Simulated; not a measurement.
# GaNi: relaxed-ion elastic tensor

Theory: DFT PBE, scalar-relativistic, plane waves, PAW. Settings: 420 eV plane-wave cutoff, Γ-centred 20×20×20 mesh, Fermi-Dirac smearing of 0.15 eV. No spin polarisation.

The cell, relaxed at this level:
```
Ga Ni
1.0
     2.91990    0.00000    0.00000
     0.00000    2.91990    0.00000
     0.00000    0.00000    2.91990
Ga Ni
1 1
Direct
  0.00000 0.00000 0.00000
  0.50000 0.50000 0.50000
```

It was relaxed at this level from a cell as deposited in COD. In a metal, frequencies and elastic constants depend on the k mesh and the smearing, soft modes and shear constants most.

Question: Give the relaxed-ion elastic constants (GPa, Voigt order xx yy zz yz xz xy, on the Cartesian axes of the cell above).

Answer:
```
167.9 141.3 141.3   0.0   0.0   0.0
141.3 167.9 141.3   0.0   0.0   0.0
141.3 141.3 167.9   0.0   0.0   0.0
  0.0   0.0   0.0  78.6   0.0   0.0
  0.0   0.0   0.0   0.0  78.6   0.0
  0.0   0.0   0.0   0.0   0.0  78.6
```

Question: Is the crystal stable against homogeneous strain?

Answer: Yes: the least eigenvalue of the tensor is 26.5 GPa.

Question: And the moduli of a polycrystal (Hill averages)?

Answer: B = 150 GPa, G = 39 GPa, E = 109 GPa, ν = 0.38.

Time and hardware: the PBE elastic-constant run behind this (2 atoms in its input) needed 1.7 min on one thread of Intel Xeon 6975P-C (Granite Rapids), with a peak memory of 0.89 GiB. Command: `dft run input.yaml --threads 1 --pin off --max-ram 2560MiB --backend cpu --events-out ev --progress --plain --runs-dir out`. The host was shared, so the time is rough. The program was a development build.
